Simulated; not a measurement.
Molecular dynamics on a 1×1×1 supercell (7 atoms) of WBr6 (R-3), relaxed with r2SCAN+rVV10. Forces come from r2SCAN: Langevin thermostat and barostat (NPT), 1000 K, steps of 1.5 fs. Computed, non-magnetic; the trajectory is short and the cell small, so nothing here is a converged average.

```yaml
crystal:
  lattice:
    - [3.1913847568, 1.8425468484, 5.8336557081]
    - [-3.1913847568, 1.8425468484, 5.8336557081]
    - [0.0, -3.6850936968, 5.8336557081]
  atoms:
    - { symbol: W, position: [0.0, 0.0, 0.0] }
    - { symbol: Br, position: [0.2353644482, 0.6062195194, 0.9155346796] }
    - { symbol: Br, position: [0.9155346796, 0.2353644482, 0.6062195194] }
    - { symbol: Br, position: [0.6062195194, 0.9155346796, 0.2353644482] }
    - { symbol: Br, position: [0.7646355518, 0.3937804806, 0.0844653204] }
    - { symbol: Br, position: [0.0844653204, 0.7646355518, 0.3937804806] }
    - { symbol: Br, position: [0.3937804806, 0.0844653204, 0.7646355518] }
kpoints:
  mp_grid: { grid: [4, 4, 4] }
hamiltonian:
  xc: r2scan
scf:
  occupations: { method: fermi_dirac, width: 0.086 }
md:
  ensemble: npt_langevin
  temperature: 1000
  timestep: 1.5
  n_steps: 30
  initial_velocities: maxwell_boltzmann
  seed: 7408
```

Command: `dft run input.yaml --threads 4 --pin off --max-ram 4608MiB --backend cpu --events-out ev --progress --plain --runs-dir out`. It ended after 7.6 min on 4 threads of Arm Neoverse N1, on a shared host; peak host memory 1.4 GiB.

```
step  t (fs)  T (K)  free energy F from step 0 (meV/atom)  kinetic energy (meV/atom)  pressure (GPa)  volume (Å³/atom)  largest force (eV/Å)
   0       0    857                                   0.0                      110.8            1.29             29.40                  0.02
   1     1.5    880                                   0.1                      113.7            1.31             29.41                  0.06
   2       3    922                                   0.2                      119.2            1.29             29.43                  0.11
   3     4.5    843                                   0.5                      108.9            1.19             29.47                  0.16
   4       6    859                                   1.1                      111.0            1.12             29.51                  0.22
   5     7.5    745                                   1.9                       96.4            0.96             29.54                  0.28
   6       9    799                                   2.9                      103.2            0.84             29.59                  0.33
   7    10.5    812                                   4.1                      104.9            0.68             29.66                  0.39
   8      12    878                                   5.7                      113.5            0.56             29.74                  0.47
   9    13.5    831                                   7.6                      107.4            0.42             29.80                  0.55
  10      15    897                                   9.9                      116.0            0.34             29.87                  0.63
  11    16.5    743                                  12.4                       96.1            0.17             29.94                  0.72
  12      18    747                                  15.1                       96.6            0.07             30.02                  0.81
  13    19.5    797                                  18.1                      103.0            0.03             30.09                  0.91
  14      21    720                                  21.4                       93.1           -0.04             30.15                  1.01
  15    22.5    690                                  24.6                       89.1           -0.05             30.20                  1.11
  16      24    712                                  28.0                       92.0           -0.02             30.25                  1.23
  17    25.5    685                                  31.5                       88.5            0.02             30.29                  1.36
  18      27    680                                  35.0                       87.9            0.10             30.33                  1.49
  19    28.5    615                                  38.5                       79.4            0.19             30.36                  1.62
  20      30    726                                  42.0                       93.9            0.40             30.38                  1.75
  21    31.5    667                                  45.6                       86.2            0.57             30.39                  1.88
```

The temperature starts at 857 K, is lowest at step 19 (615 K, 28.5 fs) and ends at 667 K. The thermostat hasn't had time to restore it. The first value is 6/7 of the setting, since velocities are drawn without the motion of the centre of mass and T is counted over all atoms. The job's limit cut the run after 21 of 30 steps.

Positions (Å) and forces (eV/Å) at step 21:
```
cell (Å): 3.227 1.863 5.898; -3.227 1.863 5.898; 0.000 -3.726 5.898
W    0.084   0.022  -0.013    -1.689  -0.193   0.806
Br  -1.206  -1.789  10.515     0.929   0.132  -1.006
Br   2.019  -0.227  10.309     0.831   0.169   0.459
Br  -0.977   2.052  10.300     0.311  -0.340   0.362
Br   1.134   1.827   7.216     0.566  -0.092   0.202
Br  -2.115   0.155   7.380    -0.617   0.133  -0.439
Br   0.962  -2.022   7.433    -0.332   0.191  -0.385
```
